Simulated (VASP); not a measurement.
# TaSe2 (P-3m1) in VASP: electric field gradients with PBE+D3(BJ)

Aim: the electric field gradients of TaSe2 with PBE+D3(BJ).

All numbers are computed with VASP 6.6.1; they aren't measurements. Logs are shortened: lines on timing, memory, paths and dates and some standing lists are left out, and cuts for length are marked.

## 1. The crystal as given

The structure is trigonal, space group P-3m1 (No. 164). Conventional cell: a = 3.510 Å, b = 3.510 Å, c = 6.600 Å, α = 90.00°, β = 90.00°, γ = 120.00°. Ta (site symmetry -3m) has 6 Se at 2.60 Å as nearest neighbours. Se (site symmetry 3m) has 3 Ta at 2.60 Å as nearest neighbours.

The cell is a database's computed one.

## 2. Electric field gradients, PBE+D3(BJ), spin-orbit coupling, no magnetisation

Contents of INCAR:

```
ALGO     = Fast           # electronic algorithm
EDIFF    = 1E-8           # SCF threshold, eV
ENCUT    = 520            # plane-wave cutoff, eV
GGA      = PE             # functional
GGA_COMPAT= F            
ISIF     = 2              # what is computed and relaxed
ISMEAR   = 0              # smearing method
IVDW     = 12             # dispersion correction
LASPH    = T              # aspherical terms in the spheres
LCHARG   = F              # write CHGCAR
LEFG     = T            
LMAXMIX  = 4              # l up to which the mixer works
LORBIT   = 11             # projections on sites
LREAL    = F              # projectors in reciprocal space
LSORBIT  = T              # spin-orbit coupling
LWAVE    = F              # write WAVECAR
MAGMOM   = 0 0 0 0 0 0 0 0 0 # initial moments
NELM     = 60             # most SCF steps
PREC     = Accurate       # precision mode
SIGMA    = 0.01           # smearing width, eV
```

Contents of KPOINTS:

```
k-points
0
Gamma
  6 6 2
```

Contents of POSCAR:

```
TaSe2
1.0
    3.5098476785      0.0000000000      0.0000000000
   -1.7549238393      3.0396172530      0.0000000000
    0.0000000000      0.0000000000      6.5995988500
Ta Se
1 2
Direct
    0.0000000000      0.0000000000      0.0000000000
    0.3333333333      0.6666666667      0.2466072700
    0.6666666667      0.3333333333      0.7533927300
```

Potentials or basis: VASP PAW PBE potentials, release 64 (Ta_pv, Se).

Command:

```sh
> cat potpaw_PBE.64/Ta_pv/POTCAR potpaw_PBE.64/Se/POTCAR > POTCAR
> mpirun -np 1 vasp_ncl > vasp.out
```

OUTCAR:

```text
EDIFF = 1E-8
   ENCUT = 520
   GGA = PE
   ISIF = 2
   ISMEAR = 0
   IVDW = 12
   LASPH = T
   LORBIT = 11
   LREAL = F
   LSORBIT = T
   NELM = 60
   PREC = Accurate
 IVDW          = 12

 ion  position               nearest neighbor table
   1  0.000  0.000  0.000-   2 2.60   3 2.60   3 2.60   2 2.60   3 2.60   2 2.60
   2  0.333  0.667  0.247-   1 2.60   1 2.60   1 2.60
   3  0.667  0.333  0.753-   1 2.60   1 2.60   1 2.60

  LATTYP: Found a hexagonal cell.
 ALAT       =     3.5098476785
 C/A-ratio  =     1.8803091913

  Lattice vectors:

 A1 = (   3.5098476785,   0.0000000000,   0.0000000000)
 A2 = (  -1.7549238393,   3.0396172530,   0.0000000000)
 A3 = (   0.0000000000,   0.0000000000,   6.5995988500)

Analysis of symmetry for initial positions (statically):
=====================================================================
 Subroutine PRICEL returns:
 Original cell was already a primitive cell.

 Routine SETGRP: Setting up the symmetry group for a
 hexagonal supercell.

 Subroutine GETGRP returns: Found 12 space group operations
 (whereof 12 operations were pure point group operations)
 out of a pool of 24 trial point group operations.

The static configuration has the point symmetry D_3d.

Analysis of symmetry for dynamics (positions and initial velocities):
=====================================================================
 Subroutine PRICEL returns:
 Original cell was already a primitive cell.

 Routine SETGRP: Setting up the symmetry group for a
 hexagonal supercell.

 Subroutine GETGRP returns: Found 12 space group operations
 (whereof 12 operations were pure point group operations)
 out of a pool of 24 trial point group operations.

The dynamic configuration has the point symmetry D_3d.

Analysis of structural, dynamic, and magnetic symmetry:
=====================================================================
 Subroutine PRICEL returns:
 Original cell was already a primitive cell.
[... 655 lines left out ...]
  free  energy   TOTEN  =       -23.1191214514 eV

  energy  without entropy=      -23.1181107964  energy(sigma->0) =      -23.11861612

 Electric field gradients (V/A^2)
---------------------------------------------------------------------
 ion       V_xx      V_yy      V_zz      V_xy      V_xz      V_yz
---------------------------------------------------------------------
   1      78.677    78.676  -157.353    -0.000     0.000    -0.000
   2       9.861     9.861   -19.722     0.000    -0.000     0.000
   3       9.861     9.861   -19.722     0.000    -0.000     0.000
---------------------------------------------------------------------

 Electric field gradients after diagonalization (V/A^2)
 (convention: |V_zz| > |V_xx| > |V_yy|)
----------------------------------------------------------------------
 ion       V_xx      V_yy      V_zz     asymmetry (V_yy - V_xx)/ V_zz
----------------------------------------------------------------------
   1      78.677    78.676  -157.353       0.000
   2       9.861     9.861   -19.722       0.000
   3       9.861     9.861   -19.722       0.000
----------------------------------------------------------------------

           NMR quadrupolar parameters

 Cq : quadrupolar parameter    Cq=e*Q*V_zz/h
 eta: asymmetry parameters     (V_yy - V_xx)/ V_zz
 Q  : nuclear electric quadrupole moment in mb (millibarn)
----------------------------------------------------------------------
 ion       Cq(MHz)       eta       Q (mb)
----------------------------------------------------------------------
   1      -0.380       0.000       1.000
   2      -0.048       0.000       1.000
   3      -0.048       0.000       1.000
----------------------------------------------------------------------

 Spin-Orbit-Coupling matrix elements

 Ion:    1  E_soc:     -1.3641135
 l=   1
     0.0000000    -0.2071661    -0.2079904
    -0.2071661     0.0000000    -0.2071661
    -0.2079904    -0.2071661     0.0000000
 l=   2
     0.0000000    -0.0036296     0.0000000    -0.0036296    -0.0128798
    -0.0036296     0.0000000    -0.0138854    -0.0045649    -0.0036296
     0.0000000    -0.0138854     0.0000000    -0.0138854     0.0000000
    -0.0036296    -0.0045649    -0.0138854     0.0000000    -0.0036296
    -0.0128798    -0.0036296     0.0000000    -0.0036296     0.0000000
 l=   3
     0.0000000     0.0000000     0.0000000     0.0000000     0.0000000     0.0000000     0.0000000
     0.0000000     0.0000000     0.0000000     0.0000000     0.0000000     0.0000000     0.0000000
     0.0000000     0.0000000     0.0000000     0.0000000     0.0000000     0.0000000     0.0000000
     0.0000000     0.0000000     0.0000000     0.0000000     0.0000000     0.0000000     0.0000000
[... 29 lines left out ...]
 l=   2
     0.0000000     0.0000035     0.0000000     0.0000035     0.0000145
     0.0000035     0.0000000     0.0000059     0.0000112     0.0000035
     0.0000000     0.0000059     0.0000000     0.0000059     0.0000000
     0.0000035     0.0000112     0.0000059     0.0000000     0.0000035
     0.0000145     0.0000035     0.0000000     0.0000035     0.0000000
 l=   3
     0.0000000     0.0000000     0.0000000     0.0000000     0.0000000     0.0000000     0.0000000
     0.0000000     0.0000000     0.0000000     0.0000000     0.0000000     0.0000000     0.0000000
     0.0000000     0.0000000     0.0000000     0.0000000     0.0000000     0.0000000     0.0000000
     0.0000000     0.0000000     0.0000000     0.0000000     0.0000000     0.0000000     0.0000000
     0.0000000     0.0000000     0.0000000     0.0000000     0.0000000     0.0000000     0.0000000
     0.0000000     0.0000000     0.0000000     0.0000000     0.0000000     0.0000000     0.0000000
     0.0000000     0.0000000     0.0000000     0.0000000     0.0000000     0.0000000     0.0000000

 total charge

# of ion       s       p       d       tot
------------------------------------------
    1        0.299   6.178   2.272   8.749
    2        1.471   2.367   0.054   3.892
    3        1.471   2.367   0.054   3.892
--------------------------------------------------
tot          3.242  10.911   2.381  16.533

 magnetization (x)

# of ion       s       p       d       tot
------------------------------------------
    1        0.000   0.000   0.000   0.000
    2        0.000  -0.000   0.000  -0.000
    3        0.000  -0.000   0.000  -0.000
--------------------------------------------------
tot          0.000  -0.000   0.000  -0.000

 magnetization (y)

# of ion       s       p       d       tot
------------------------------------------
    1       -0.000   0.000  -0.000  -0.000
    2       -0.000   0.000   0.000  -0.000
    3        0.000   0.000  -0.000   0.000
--------------------------------------------------
tot         -0.000   0.000  -0.000  -0.000

 magnetization (z)

# of ion       s       p       d       tot
------------------------------------------
    1        0.000  -0.000  -0.000  -0.000
    2        0.000   0.000  -0.000  -0.000
    3        0.000   0.000  -0.000  -0.000
--------------------------------------------------
tot          0.000  -0.000  -0.000  -0.000
```

It took 3.3 min on 1 thread of Intel Xeon Platinum 8375C at 2.90GHz (Ice Lake), shared host; peak memory 0.37 GiB.

Results:

| Property | Result |
| --- | --- |
| Free energy | -23.1191 eV |
| Pressure | -1.1 GPa |
| Largest force | 0.312 eV/Å |
| Valence electrons inside the program's atomic spheres | Ta 8.75; Se 3.89 |
| Dispersion energy per atom | -0.413 eV |

Forces on the atoms (eV/Å):
```
Ta   0.000  0.000  0.000
Se   0.000  0.000  0.312
Se   0.000  0.000 -0.312
```

Electric field gradients, principal values (V/Å²):
| atom | Vxx | Vyy | Vzz |
| --- | --- | --- | --- |
| 1 Ta | 78.676 | 78.677 | -157.353 |
| 2 Se | 9.861 | 9.861 | -19.722 |
| 3 Se | 9.861 | 9.861 | -19.722 |

Caveat: the k mesh is coarse (spacing up to 0.48 Å⁻¹), so the values aren't converged.
